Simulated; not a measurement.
Crystal: NaBi.

```
Bi Na
1.0
     3.40520    0.00000    0.00000
     0.00000    3.40520    0.00000
     0.00000    0.00000    4.86714
Bi Na
1 1
Direct
  0.00000 0.00000 0.00000
  0.50000 0.50000 0.50000
```

The cell is a database's computed one.

```yaml
Program: an electronic-structure code
Task: relaxation of cell and atoms
Functional: RPBE
Potentials_or_basis: built-in PAW
Cutoff: "420 eV (not typed: the program's choice for these potentials)"
k_mesh: 8 × 8 × 6
Occupations: fermi-dirac, width 0.05 eV
Spin: no spin polarisation
```

At the start: volume 28.22 Å³/atom.

How do energy, volume and symmetry change on relaxing?

It ends after 5 steps and the volume is 30.19 Å³/atom (+7.0 %); space group P4/mmm (No. 123, to 0.05 Å).

Step by step:
| step | energy change (eV) | largest force (eV/Å) | volume (Å³) |
| --- | --- | --- | --- |
| 1 | 0.0000 | 0.0000 | 56.44 |
| 2 | -0.0225 | 0.0000 | 59.37 |
| 3 | -0.0239 | 0.0000 | 60.24 |
| 4 | -0.0239 | 0.0000 | 60.38 |
| 5 | -0.0243 | 0.0000 | 60.38 |

Final structure:
```
CELL_PARAMETERS angstrom
3.48335 0.00000 0.00000
0.00000 3.48335 0.00000
0.00000 0.00000 4.97601
ATOMIC_POSITIONS crystal
Bi 0.00000 0.00000 0.00000
Na 0.50000 0.50000 0.50000
```

Caveat: the plane-wave basis is chosen anew once the cell has moved, so the energies of steps on either side of that aren't comparable; the PAW data sets come from PBE, with cores solved anew for the run's functional, which leaves a small shift of forces and pressure.

Run time: the RPBE cell relaxation behind this (2 atoms in its input) took 12 s of wall time on 2 threads of Intel Xeon at 2.5 GHz (Skylake/Cascade Lake), with a peak memory of 0.39 GiB. Command: `dft run input.yaml --threads 2 --pin off --max-ram 5632MiB --backend cpu --events-out ev --progress --plain --runs-dir out`. The host was shared, so the time is rough. The program was a development build.
